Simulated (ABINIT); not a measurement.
# Mg2Ge (Fm-3m) in ABINIT: equation of state

Aim: energy against volume of Mg2Ge in PBE, for its equilibrium volume and stiffness.

Everything below comes from runs of ABINIT 10.8.3 (patched build). Logs are shortened: lines on timing, memory, paths and dates and some standing lists are left out, and cuts for length are marked. The log counts tension as positive stress, the text compression.

## Step 1: The crystal as given

The structure is cubic, space group Fm-3m (No. 225). The conventional cell has a = 6.378 Å, b = 6.378 Å, c = 6.378 Å, α = 90.00°, β = 90.00°, γ = 90.00°. Ge (site symmetry m-3m) has 8 Mg at 2.76 Å as nearest neighbours. Mg (site symmetry -43m) is surrounded by 4 Ge at 2.76 Å.

## Step 2: Equation of state, PBE

Contents of run.abi:

```
# Datasets: one volume each
ndtset 7
getwfk -1
scalecart1 3*0.9795861087
scalecart2 3*0.9864848297
scalecart3 3*0.9932883884
scalecart4 3*1.0000000000
scalecart5 3*1.0066227096
scalecart6 3*1.0131594038
scalecart7 3*1.0196128224

# Pseudopotentials
pp_dirpath "./"
pseudos "Ge.GGA_PBE-JTH.xml, Mg.GGA_PBE-JTH.xml"

# Structure
acell 3*1.0 Angstrom
rprim
     0.0000000000     3.1890000000     3.1890000000
     3.1890000000     0.0000000000     3.1890000000
     3.1890000000     3.1890000000     0.0000000000
ntypat 2
znucl 32 12
natom 3
typat 1 2 2
xred
     0.0000000000     0.0000000000     0.0000000000
     0.7500000000     0.7500000000     0.7500000000
     0.2500000000     0.2500000000     0.2500000000

# Plane-wave basis
ecut 22.0
pawecutdg 44.0

# k points
kptopt 1
ngkpt 7 7 7
nshiftk 1
shiftk 0.0 0.0 0.0

# Exchange and correlation
ixc 11

# Bands and occupations
nband 21
occopt 3
tsmear 0.00183747

# SCF cycle
nstep 100
tolvrs 1.0e-9

# Output
iomode 3
prtwf 1
prtden 0
prteig 0
prtebands 0
enunit 1
```

Potentials or basis: JTH PAW PBE v2.0.

Started as:

```sh
> abinit run.abi > log 2>&1
```

run.abo:

```text
.Version 10.8.3 of ABINIT
 DATASET    1 : space group Fm -3 m (#225); Bravais cF (face-center cubic)
================================================================================
 Values of the parameters that define the memory need for DATASET  1.
     intxc =       0    ionmov =       0      iscf =      17    lmnmax =      18
     lnmax =       6     mgfft =      36  mpssoang =       3    mqgrid =    3001
     natom =       3  nloc_mem =       2    nspden =       1   nspinor =       1
    nsppol =       1      nsym =      48    n1xccc =       1    ntypat =       2
    occopt =       3   xclevel =       2
       mpw =        2048          nfft =       46656          nkpt =          20
 PAW method is used; the additional fine FFT grid is defined by:
   mgfftf=        50    nfftf =    125000
================================================================================
================================================================================
[... 71 lines left out ...]
 DATASET    7 : space group Fm -3 m (#225); Bravais cF (face-center cubic)
================================================================================
 Values of the parameters that define the memory need for DATASET  7.
     intxc =       0    ionmov =       0      iscf =      17    lmnmax =      18
     lnmax =       6     mgfft =      40  mpssoang =       3    mqgrid =    3001
     natom =       3  nloc_mem =       2    nspden =       1   nspinor =       1
    nsppol =       1      nsym =      48    n1xccc =       1    ntypat =       2
    occopt =       3   xclevel =       2
       mpw =        2301          nfft =       64000          nkpt =          20
 PAW method is used; the additional fine FFT grid is defined by:
   mgfftf=        54    nfftf =    157464
================================================================================
================================================================================

--------------------------------------------------------------------------------
------------- Echo of variables that govern the present computation ------------
--------------------------------------------------------------------------------
 -outvars: echo values of preprocessed input variables --------
            acell      1.8897261259E+00  1.8897261259E+00  1.8897261259E+00 Bohr
              amu      7.26100000E+01  2.43050000E+01
             ecut      2.20000000E+01 Hartree
           enunit           1
           getwfk          -1
              ixc          11
           jdtset        1    2    3    4    5    6    7
         kptrlatt        7    0    0      0    7    0      0    0    7
          kptrlen1     5.84398432E+01
          kptrlen2     5.88514050E+01
          kptrlen3     5.92572896E+01
          kptrlen4     5.96576888E+01
          kptrlen5     6.00527844E+01
          kptrlen6     6.04427484E+01
          kptrlen7     6.08277445E+01
            natom           3
            nband          21
           ndtset           7
            ngfft1         36      36      36
            ngfft2         36      36      36
            ngfft3         36      36      36
            ngfft4         36      36      36
            ngfft5         40      40      40
            ngfft6         40      40      40
            ngfft7         40      40      40
          ngfftdg1         50      50      50
          ngfftdg2         54      54      54
          ngfftdg3         54      54      54
          ngfftdg4         54      54      54
          ngfftdg5         54      54      54
          ngfftdg6         54      54      54
          ngfftdg7         54      54      54
             nkpt          20
            nstep         100
             nsym          48
           ntypat           2
           occopt           3
        pawecutdg      4.40000000E+01 Hartree
         pawxcdev           0
           prtden           0
        prtebands           0
           prteig           0
            rprim1     0.0000000000E+00  3.1239001006E+00  3.1239001006E+00
                       3.1239001006E+00  0.0000000000E+00  3.1239001006E+00
                       3.1239001006E+00  3.1239001006E+00  0.0000000000E+00
            rprim2     0.0000000000E+00  3.1459001219E+00  3.1459001219E+00
                       3.1459001219E+00  0.0000000000E+00  3.1459001219E+00
                       3.1459001219E+00  3.1459001219E+00  0.0000000000E+00
            rprim3     0.0000000000E+00  3.1675966706E+00  3.1675966706E+00
                       3.1675966706E+00  0.0000000000E+00  3.1675966706E+00
                       3.1675966706E+00  3.1675966706E+00  0.0000000000E+00
            rprim4     0.0000000000E+00  3.1890000000E+00  3.1890000000E+00
                       3.1890000000E+00  0.0000000000E+00  3.1890000000E+00
                       3.1890000000E+00  3.1890000000E+00  0.0000000000E+00
            rprim5     0.0000000000E+00  3.2101198209E+00  3.2101198209E+00
                       3.2101198209E+00  0.0000000000E+00  3.2101198209E+00
                       3.2101198209E+00  3.2101198209E+00  0.0000000000E+00
            rprim6     0.0000000000E+00  3.2309653387E+00  3.2309653387E+00
                       3.2309653387E+00  0.0000000000E+00  3.2309653387E+00
                       3.2309653387E+00  3.2309653387E+00  0.0000000000E+00
            rprim7     0.0000000000E+00  3.2515452906E+00  3.2515452906E+00
                       3.2515452906E+00  0.0000000000E+00  3.2515452906E+00
                       3.2515452906E+00  3.2515452906E+00  0.0000000000E+00
          spgroup         225
           tolvrs      1.00000000E-09
           tsmear      1.83747000E-03 Hartree
            typat      1  2  2
           useylm           1
           xangst1     0.0000000000E+00  0.0000000000E+00  0.0000000000E+00
                       4.6858501510E+00  4.6858501510E+00  4.6858501510E+00
                       1.5619500503E+00  1.5619500503E+00  1.5619500503E+00
           xangst2     0.0000000000E+00  0.0000000000E+00  0.0000000000E+00
                       4.7188501829E+00  4.7188501829E+00  4.7188501829E+00
                       1.5729500610E+00  1.5729500610E+00  1.5729500610E+00
           xangst3     0.0000000000E+00  0.0000000000E+00  0.0000000000E+00
                       4.7513950059E+00  4.7513950059E+00  4.7513950059E+00
                       1.5837983353E+00  1.5837983353E+00  1.5837983353E+00
           xangst4     0.0000000000E+00  0.0000000000E+00  0.0000000000E+00
                       4.7835000000E+00  4.7835000000E+00  4.7835000000E+00
                       1.5945000000E+00  1.5945000000E+00  1.5945000000E+00
           xangst5     0.0000000000E+00  0.0000000000E+00  0.0000000000E+00
                       4.8151797314E+00  4.8151797314E+00  4.8151797314E+00
                       1.6050599105E+00  1.6050599105E+00  1.6050599105E+00
           xangst6     0.0000000000E+00  0.0000000000E+00  0.0000000000E+00
                       4.8464480081E+00  4.8464480081E+00  4.8464480081E+00
[... 10 lines left out ...]
            xcart3     0.0000000000E+00  0.0000000000E+00  0.0000000000E+00
                       8.9788352772E+00  8.9788352772E+00  8.9788352772E+00
                       2.9929450924E+00  2.9929450924E+00  2.9929450924E+00
            xcart4     0.0000000000E+00  0.0000000000E+00  0.0000000000E+00
                       9.0395049233E+00  9.0395049233E+00  9.0395049233E+00
                       3.0131683078E+00  3.0131683078E+00  3.0131683078E+00
            xcart5     0.0000000000E+00  0.0000000000E+00  0.0000000000E+00
                       9.0993709393E+00  9.0993709393E+00  9.0993709393E+00
                       3.0331236464E+00  3.0331236464E+00  3.0331236464E+00
            xcart6     0.0000000000E+00  0.0000000000E+00  0.0000000000E+00
                       9.1584594187E+00  9.1584594187E+00  9.1584594187E+00
                       3.0528198062E+00  3.0528198062E+00  3.0528198062E+00
            xcart7     0.0000000000E+00  0.0000000000E+00  0.0000000000E+00
                       9.2167951279E+00  9.2167951279E+00  9.2167951279E+00
                       3.0722650426E+00  3.0722650426E+00  3.0722650426E+00
             xred      0.0000000000E+00  0.0000000000E+00  0.0000000000E+00
                       7.5000000000E-01  7.5000000000E-01  7.5000000000E-01
                       2.5000000000E-01  2.5000000000E-01  2.5000000000E-01
            znucl       32.00000   12.00000

================================================================================

 chkinp: Checking input parameters for consistency, jdtset=   1.

 chkinp: Checking input parameters for consistency, jdtset=   2.
[... 40 lines left out ...]
 getcut: wavevector=  0.0000  0.0000  0.0000  ngfft=  50  50  50
         ecut(hartree)=     44.000   => boxcut(ratio)=   2.00651

--- Pseudopotential description ------------------------------------------------
- pspini: atom type   1  psp file is ./Ge.GGA_PBE-JTH.xml
 Pseudopotential format is: paw10
 basis_size (lnmax)=  6 (lmn_size= 18), orbitals=   0   0   1   1   2   2
 Spheres core radius: rc_sph= 2.30476891
 Shapefunction is SIN type: shapef(r)=[sin(pi*r/rshp)/(pi*r/rshp)]**2
 Radius for shape functions =  1.99988291
 Compensation charge density is not taken into account in XC energy/potential

- pspini: atom type   2  psp file is ./Mg.GGA_PBE-JTH.xml
 Pseudopotential format is: paw10
 basis_size (lnmax)=  4 (lmn_size=  8), orbitals=   0   0   1   1
 Spheres core radius: rc_sph= 1.90157919
 Shapefunction is SIN type: shapef(r)=[sin(pi*r/rshp)/(pi*r/rshp)]**2
 Radius for shape functions =  1.70710089
 Compensation charge density is not taken into account in XC energy/potential

   1.47774145E+03                                ecore*ucvol(ha*bohr**3)
--------------------------------------------------------------------------------

[... 755 lines left out ...]
 getcut: wavevector=  0.0000  0.0000  0.0000  ngfft=  40  40  40
         ecut(hartree)=     22.000   => boxcut(ratio)=   2.20825

 getcut : COMMENT -
  Note that boxcut > 2.2 ; recall that boxcut=Gcut(box)/Gcut(sphere) = 2
  is sufficient for exact treatment of convolution.
  Such a large boxcut is a waste : you could raise ecut
  e.g. ecut=   26.820046 Hartrees makes boxcut=2

 Fine grid specifications (used for densities):

 getcut: wavevector=  0.0000  0.0000  0.0000  ngfft=  54  54  54
         ecut(hartree)=     44.000   => boxcut(ratio)=   2.10871
--------------------------------------------------------------------------------
[... 534 lines left out ...]
-Cartesian components of stress tensor (GPa)         [Pressure= -1.9497E+00 GPa]
- sigma(1 1)=  1.94965147E+00  sigma(3 2)=  0.00000000E+00
- sigma(2 2)=  1.94965147E+00  sigma(3 1)=  0.00000000E+00
- sigma(3 3)=  1.94965147E+00  sigma(2 1)=  0.00000000E+00

== END DATASET(S) ==============================================================
================================================================================

 -outvars: echo values of variables after computation  --------
            acell      1.8897261259E+00  1.8897261259E+00  1.8897261259E+00 Bohr
           etotal1    -2.2275740119E+02
           etotal2    -2.2275863797E+02
           etotal3    -2.2275947736E+02
           etotal4    -2.2275995330E+02
           etotal5    -2.2276011353E+02
           etotal6    -2.2275997992E+02
           etotal7    -2.2275958998E+02
            fcart1    -0.0000000000E+00 -0.0000000000E+00 -0.0000000000E+00
                      -0.0000000000E+00 -0.0000000000E+00 -0.0000000000E+00
                      -0.0000000000E+00 -0.0000000000E+00 -0.0000000000E+00
            fcart2    -2.9487918819E-32  2.9487918819E-32 -2.9487918819E-32
                      -2.9487918819E-32  2.9487918819E-32 -2.9487918819E-32
                       5.8975837638E-32 -5.8975837638E-32  5.8975837638E-32
            fcart3    -0.0000000000E+00 -0.0000000000E+00 -0.0000000000E+00
                      -0.0000000000E+00 -0.0000000000E+00 -0.0000000000E+00
                      -0.0000000000E+00 -0.0000000000E+00 -0.0000000000E+00
            fcart4    -1.5999161516E-31  1.4544692287E-32  1.5999161516E-31
[... 52 lines left out ...]
           xangst3     0.0000000000E+00  0.0000000000E+00  0.0000000000E+00
                       4.7513950059E+00  4.7513950059E+00  4.7513950059E+00
                       1.5837983353E+00  1.5837983353E+00  1.5837983353E+00
           xangst4     0.0000000000E+00  0.0000000000E+00  0.0000000000E+00
                       4.7835000000E+00  4.7835000000E+00  4.7835000000E+00
                       1.5945000000E+00  1.5945000000E+00  1.5945000000E+00
           xangst5     0.0000000000E+00  0.0000000000E+00  0.0000000000E+00
                       4.8151797314E+00  4.8151797314E+00  4.8151797314E+00
                       1.6050599105E+00  1.6050599105E+00  1.6050599105E+00
           xangst6     0.0000000000E+00  0.0000000000E+00  0.0000000000E+00
                       4.8464480081E+00  4.8464480081E+00  4.8464480081E+00
                       1.6154826694E+00  1.6154826694E+00  1.6154826694E+00
           xangst7     0.0000000000E+00  0.0000000000E+00  0.0000000000E+00
                       4.8773179360E+00  4.8773179360E+00  4.8773179360E+00
                       1.6257726453E+00  1.6257726453E+00  1.6257726453E+00
             xred      0.0000000000E+00  0.0000000000E+00  0.0000000000E+00
                       7.5000000000E-01  7.5000000000E-01  7.5000000000E-01
                       2.5000000000E-01  2.5000000000E-01  2.5000000000E-01
 Calculation completed.
```

Wall time 3.8 min (1 thread of Arm Neoverse V1, shared host); peak memory 0.19 GiB.

What came out:

* Equilibrium volume: 22.06 Å³/atom
* Bulk modulus: 49 GPa
* Pressure derivative of the bulk modulus: 4.5

Energy against volume, from the lowest point:
| volume (Å³/atom) | energy (meV/atom) |
| --- | --- |
| 20.324 | 24.60 |
| 20.756 | 13.38 |
| 21.188 | 5.77 |
| 21.621 | 1.45 |
| 22.053 | 0.00 |
| 22.486 | 1.21 |
| 22.918 | 4.75 |

Caveat: pressures at fixed basis lie under the slope of the energies.
